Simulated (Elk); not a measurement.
## Band table of a virtual crystal with nuclear charges 48.00, 9.40, 9.40

```
cell (Å)
  0.0000 2.6940 2.6940
  2.6940 0.0000 2.6940
  2.6940 2.6940 0.0000
atom  nuclear charge  fractional position
  1  48.00  0.0000 0.0000 0.0000
  2  9.40  0.2500 0.2500 0.2500
  3  9.40  0.7500 0.7500 0.7500
```

The cell is entry 9009006 of the Crystallography Open Database, unrelaxed.

Level of theory: DFT with PBEsol, scalar-relativistic, in Elk 11.2.3 (with local patches); a Γ-centred 10×10×10 k mesh, Fermi–Dirac smearing of 0.054 eV, R·Kmax = 7.5, lmax = 8, sphere radii Cd 2.36, Z=9.40 1.82 bohr, no spin polarisation. all-electron APW+lo with Dirac cores.

This run: nuclear charge of F moved to 9.4.

Fractional nuclear charges stand for the mean of neighbouring elements (virtual-crystal approximation).

Elk's basis wasn't converged run by run.

Path points, in fractions of the reciprocal vectors: Γ (0.000, 0.000, 0.000), X (0.500, 0.000, 0.500), U (0.625, 0.250, 0.625), K (0.375, 0.375, 0.750), L (0.500, 0.500, 0.500), W (0.500, 0.250, 0.750). The distance column jumps between branches of the path. Levels in eV from the Fermi level; bands 6 to 20, counted from the lowest band of the run. The gap is zero.

```
# k(1/Å) point b6 b7 b8 b9 b10 b11 b12 b13 b14 b15 b16 b17 b18 b19 b20
0.000 Γ -11.75 -11.75 -11.75 -9.85 -9.85 -8.65 -8.65 -8.65 -7.36 -7.36 -7.36 -3.66 6.69 6.69 6.69
0.167 - -11.72 -11.72 -11.67 -9.92 -9.84 -8.75 -8.66 -8.66 -7.39 -7.39 -7.38 -3.44 6.31 6.73 6.73
0.333 - -11.64 -11.64 -11.45 -10.14 -9.83 -8.97 -8.75 -8.75 -7.46 -7.46 -7.45 -2.86 5.56 6.87 6.87
0.500 - -11.50 -11.50 -11.10 -10.54 -9.80 -9.12 -8.92 -8.92 -7.56 -7.52 -7.52 -2.05 4.81 7.04 7.04
0.666 - -11.30 -11.30 -11.00 -10.67 -9.77 -9.21 -9.21 -9.19 -7.73 -7.54 -7.54 -1.11 4.19 7.21 7.21
0.833 - -11.40 -11.04 -11.04 -10.23 -9.75 -9.57 -9.57 -9.23 -7.95 -7.52 -7.52 -0.09 3.70 6.92 7.35
1.000 - -11.67 -10.74 -10.74 -9.96 -9.96 -9.84 -9.73 -9.24 -8.16 -7.50 -7.50 0.91 3.28 5.75 7.43
1.166 X -11.76 -10.46 -10.46 -10.26 -10.26 -9.72 -9.67 -9.25 -8.27 -7.49 -7.49 1.47 2.99 5.28 7.46
1.304 - -11.73 -10.48 -10.44 -10.36 -10.29 -9.67 -9.61 -9.22 -8.28 -7.56 -7.49 1.47 3.11 5.12 7.50
1.441 - -11.63 -10.55 -10.53 -10.37 -10.35 -9.55 -9.55 -9.11 -8.35 -7.72 -7.50 1.46 3.47 4.71 7.60
1.578 U -11.50 -10.67 -10.65 -10.40 -10.26 -9.58 -9.38 -8.92 -8.55 -7.85 -7.50 1.37 4.01 4.17 7.76
2.293 K -11.50 -10.67 -10.65 -10.40 -10.26 -9.58 -9.38 -8.92 -8.55 -7.85 -7.50 1.37 4.01 4.17 7.76
2.447 - -11.39 -10.80 -10.68 -10.42 -10.13 -9.66 -9.19 -8.92 -8.67 -7.89 -7.49 1.05 3.70 4.74 7.97
2.602 - -11.38 -10.98 -10.50 -10.40 -10.13 -9.75 -9.20 -9.01 -8.43 -7.87 -7.48 0.42 3.56 5.48 8.14
2.756 - -11.42 -11.17 -10.42 -10.33 -10.24 -9.78 -9.19 -8.86 -8.18 -7.82 -7.46 -0.42 3.75 6.14 8.13
2.911 - -11.49 -11.35 -10.82 -10.23 -10.02 -9.68 -9.01 -8.74 -7.92 -7.74 -7.43 -1.33 4.17 6.59 7.86
3.066 - -11.58 -11.52 -11.20 -10.11 -9.93 -9.40 -8.84 -8.67 -7.69 -7.63 -7.40 -2.20 4.79 6.80 7.44
3.220 - -11.66 -11.64 -11.50 -9.98 -9.89 -9.05 -8.72 -8.64 -7.50 -7.50 -7.38 -2.94 5.56 6.80 7.04
3.375 - -11.73 -11.72 -11.69 -9.89 -9.86 -8.76 -8.66 -8.64 -7.40 -7.39 -7.36 -3.46 6.32 6.72 6.78
3.529 Γ -11.75 -11.75 -11.75 -9.85 -9.85 -8.65 -8.65 -8.65 -7.36 -7.36 -7.36 -3.66 6.69 6.69 6.69
3.698 - -11.72 -11.72 -11.68 -9.88 -9.88 -8.79 -8.65 -8.65 -7.42 -7.37 -7.37 -3.43 6.24 6.78 6.78
3.866 - -11.63 -11.63 -11.46 -9.93 -9.93 -9.13 -8.69 -8.69 -7.64 -7.40 -7.40 -2.82 5.32 7.03 7.03
4.034 - -11.52 -11.52 -11.13 -9.98 -9.98 -9.51 -8.80 -8.80 -8.03 -7.43 -7.43 -1.97 4.35 7.39 7.39
4.203 - -11.40 -11.40 -10.70 -9.96 -9.96 -9.83 -8.98 -8.98 -8.52 -7.43 -7.43 -1.01 3.42 7.77 7.77
4.371 - -11.32 -11.32 -10.21 -10.02 -9.87 -9.87 -9.21 -9.21 -9.07 -7.43 -7.43 -0.09 2.59 8.06 8.06
4.539 L -11.30 -11.30 -10.12 -9.78 -9.78 -9.69 -9.58 -9.34 -9.34 -7.42 -7.42 0.40 2.13 8.17 8.17
4.677 - -11.30 -11.27 -10.20 -9.87 -9.84 -9.66 -9.60 -9.31 -9.15 -7.46 -7.43 0.46 2.22 7.87 8.13
4.814 - -11.30 -11.18 -10.41 -10.02 -9.93 -9.68 -9.45 -9.23 -8.90 -7.58 -7.45 0.61 2.47 7.18 7.90
4.952 - -11.29 -11.07 -10.65 -10.16 -10.01 -9.65 -9.28 -9.14 -8.72 -7.76 -7.47 0.85 2.86 6.38 7.29
5.089 - -11.27 -11.01 -10.75 -10.29 -10.12 -9.62 -9.16 -8.98 -8.63 -7.97 -7.46 1.13 3.38 5.65 6.44
5.227 - -11.25 -11.09 -10.62 -10.39 -10.27 -9.58 -9.11 -8.76 -8.61 -8.19 -7.44 1.38 4.00 5.12 5.58
5.364 W -11.23 -11.12 -10.45 -10.42 -10.42 -9.56 -9.10 -8.61 -8.61 -8.34 -7.43 1.49 4.58 4.92 4.92
5.510 - -11.42 -10.90 -10.45 -10.45 -10.39 -9.57 -9.12 -9.00 -8.33 -8.20 -7.44 1.49 4.16 4.65 5.75
5.655 - -11.61 -10.62 -10.46 -10.45 -10.35 -9.61 -9.34 -9.17 -8.31 -7.84 -7.46 1.48 3.54 4.86 6.56
5.801 - -11.72 -10.46 -10.46 -10.37 -10.29 -9.68 -9.58 -9.23 -8.28 -7.58 -7.48 1.47 3.13 5.13 7.20
5.947 X -11.76 -10.46 -10.46 -10.26 -10.26 -9.72 -9.67 -9.25 -8.27 -7.49 -7.49 1.47 2.99 5.28 7.46
```

Run time: the Elk run behind this (3 atoms in its input) took 53 s of wall time on one thread of Arm Neoverse N1. Command: `OMP_NUM_THREADS=1 elk`. The host was shared, so the time is rough.
